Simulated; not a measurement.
Set up this calculation, as the native input.

```yaml
Task: band structure
Functional: PBEsol
Potentials_or_basis: built-in PAW
Cutoff: "420 eV (not typed: the program's choice for these potentials)"
k_mesh: 10 × 10 × 10
Occupations: fermi-dirac, width 0.05 eV
Spin: non-collinear spin, ferromagnetic start, spin-orbit coupling
Starting_moments: "[[0.0, 0.0, 0.0], [0.0, 0.0, 0.0], [0.0, 0.0, 0.0], [2.121, 2.121, 0.0], [2.121, 2.121, 0.0]] μB"
Path: "[[\"G\", \"X\", \"Y\", \"S\", \"G\", \"Z\", \"S1\", \"N\", \"P\", \"Y1\", \"Z\"], [\"X\", \"P\"]]"
Points_for_each_segment_of_the_path: 14
```

Crystal: RbFe2As2.

```
CELL_PARAMETERS angstrom
-1.81906 1.81906 7.71132
1.81906 -1.81906 7.71132
1.81906 1.81906 -7.71132
ATOMIC_POSITIONS crystal
Rb 0.00000 0.00000 0.00000
As 0.65047 0.65047 0.00000
As 0.34953 0.34953 0.00000
Fe 0.25000 0.75000 0.50000
Fe 0.75000 0.25000 0.50000
```

The cell is a database's computed one.

These files were run (other wordings do the same):

input.yaml

```yaml
crystal:
  lattice:
    - [-1.81905672, 1.81905672, 7.71132188]
    - [1.81905672, -1.81905672, 7.71132188]
    - [1.81905672, 1.81905672, -7.71132188]
  atoms:
    - { symbol: Rb, position: [0.0, 0.0, 0.0] }
    - { symbol: As, position: [0.65047479, 0.65047479, 0.0] }
    - { symbol: As, position: [0.34952521, 0.34952521, 0.0] }
    - { symbol: Fe, position: [0.25, 0.75, 0.5], spin: 3.0, spin_axis: [2.121, 2.121, 0.0] }
    - { symbol: Fe, position: [0.75, 0.25, 0.5], spin: 3.0, spin_axis: [2.121, 2.121, 0.0] }
hamiltonian:
  xc: pbesol
  pseudopotentials: { kind: paw_fr }
magnetization:
  noncollinear: true
  spin_orbit: true
kpoints:
  mp_grid: { grid: [10, 10, 10] }
  band_path:
    path:
      - [[0.0, 0.0, 0.0], [-0.5, 0.5, 0.0], [-0.5, 0.5, -0.0278230556], [-0.2639115278, 0.2639115278, -0.2639115278], [0.0, 0.0, 0.0], [0.5, 0.5, -0.5], [0.2639115278, 0.7360884722, -0.7360884722], [0.0, 0.5, -0.5], [-0.25, 0.75, -0.25], [0.0278230556, 0.9721769444, -0.5], [0.5, 0.5, -0.5]]
      - [[-0.5, 0.5, 0.0], [-0.25, 0.75, -0.25]]
    npoints: 14
scf:
  occupations: { method: fermi_dirac, width: 0.05 }
  n_extra_bands: 12
output:
  forces: true
  stress: true
  eigenvalues: true
  fatbands: false
```

Potentials or basis: built-in PAW.

Command:

```sh
$ dft run input.yaml --threads 2 --pin off --max-ram 5632MiB --backend cpu --events-out ev --progress --plain --runs-dir out
```

It gave:

| Item | Value |
| --- | --- |
| Pressure | -4.1 GPa |
| Largest force | 0.929 eV/Å |
| Band gap on the k mesh | none (metal or under the smearing width) |
| Net moment | 2.18 μB per cell |
| Absolute moment | 2.87 μB per cell |

Caveat: only a ferromagnetic start was run, and an antiferromagnetic order may lie lower in energy; the PAW data sets come from PBE, with cores solved anew for the run's functional, which leaves a small shift of forces and pressure; the thresholds are loose for stress.

Wall time 8.2 min on 2 threads of Arm Neoverse V2, on a shared host, peak memory 2.3 GiB.
